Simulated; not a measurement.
Input of a run:

Contents of input:

```
crystal:
  lattice:
    - [3.1883156361, 0.0, 0.0]
    - [-1.5941578181, 2.7611623362, 0.0]
    - [0.0, 0.0, 5.29007353]
  atoms:
    - { symbol: P, position: [0.3333333333, 0.6666666667, 0.37459266] }
    - { symbol: P, position: [0.6666666667, 0.3333333333, 0.87459266] }
    - { symbol: B, position: [0.3333333333, 0.6666666667, 0.00040734] }
    - { symbol: B, position: [0.6666666667, 0.3333333333, 0.50040734] }
hamiltonian:
  xc: pbe0
  pseudopotentials: { kind: paw }
kpoints:
  mp_grid: { grid: [6, 6, 4] }
  band_path:
    path:
      - [[0.0, 0.0, 0.0], [0.5, 0.0, 0.0], [0.3333333333, 0.3333333333, 0.0], [0.0, 0.0, 0.0], [0.0, 0.0, 0.5], [0.5, 0.0, 0.5], [0.3333333333, 0.3333333333, 0.5], [0.0, 0.0, 0.5]]
      - [[0.5, 0.0, 0.5], [0.5, 0.0, 0.0]]
      - [[0.3333333333, 0.3333333333, 0.0], [0.3333333333, 0.3333333333, 0.5]]
    npoints: 4
scf:
  occupations: { method: fermi_dirac, width: 0.05 }
  n_extra_bands: 10
output:
  forces: true
  stress: true
  eigenvalues: true
  fatbands: false
```

(1) Predict the band gap on the k mesh.

(2) What does it give for the pressure?

(3) What does it give for the largest force?

(4) Estimate the band gap along the path.

Answers

(1) 2.38 eV, indirect (least direct gap 4.33 eV).

(2) -1.0 GPa.

(3) 0.019 eV/Å.

(4) 2.38 eV, indirect (least direct gap 4.33 eV).

Caveat: the PAW data sets come from PBE, with cores solved anew for the run's functional, which leaves a small shift of forces and pressure; the thresholds are loose for stress.

Run time: the PBE0 band structure behind this (4 atoms in its input) took 44 s of wall time on one NVIDIA H100 GPU, with 2 threads of AMD EPYC 7R13 (Zen 3). The host was shared with other jobs. The program was a development build.
